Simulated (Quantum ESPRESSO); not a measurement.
## CuPd under changes of volume

One of the cells (13.408 Å³/atom); the others are scaled copies at fixed shape and fractional positions:

```
Pd Cu
1.0
     1.35458    0.78207    4.21895
    -1.35458    0.78207    4.21895
     0.00000   -1.56413    4.21895
Pd Cu
1 1
Direct
  0.50000 0.50000 0.50000
  0.00000 0.00000 0.00000
```

The cell comes from a database or a generator and needn't be the stable form of this composition.

```yaml
Program: Quantum ESPRESSO 7.5
Functional: LDA
Potentials_or_basis: GBRV 1.5 LDA
Cutoff: 762 eV
Density_cutoff: 6095 eV
k_mesh: 11 × 11 × 11
Occupations: fermi-dirac, width 0.05 eV
Spin: no spin polarisation
```

| volume (Å³/atom) | energy over the lowest point (meV/atom) | pressure (GPa) |
| --- | --- | --- |
| 12.604 | 0.40 | 2.3 |
| 12.872 | 0.00 | -2.2 |
| 13.140 | 6.53 | -6.0 |
| 13.408 | 19.11 | -9.4 |
| 13.676 | 37.02 | -12.4 |
| 13.945 | 59.58 | -14.9 |
| 14.213 | ? | ? |

Problem. What does the run at 14.213 Å³/atom give?

Solution. Energy over the lowest point 86.18 meV/atom; pressure -17.2 GPa.

Worked out: A Birch-Murnaghan fit of order 3 (a polynomial in V^(-2/3)) to the other rows has its minimum at 12.75 Å³/atom with B0 = V·E''(V) = 210 GPa and B' = 5.4 at fixed shape and positions, which overstates the stiffness. It gives 86.09 meV/atom at 14.213 Å³/atom, against the run's 86.18, and -dE/dV = -16.9 GPa, against -17.2.

Energies are extrapolated to zero smearing.

Timing: 7 timed runs behind this (LDA single point; inputs of 2 atoms) took 1.7 to 2.6 min of wall time each (median 2.5 min), on 2 MPI ranks of Intel Xeon Platinum 8259CL (Skylake/Cascade Lake). Launch command: `OMP_NUM_THREADS=1 mpirun -n 2 pw.x -nk 2 -in pw.in > pw.out`. The hosts were shared with other jobs, which can slow a run.
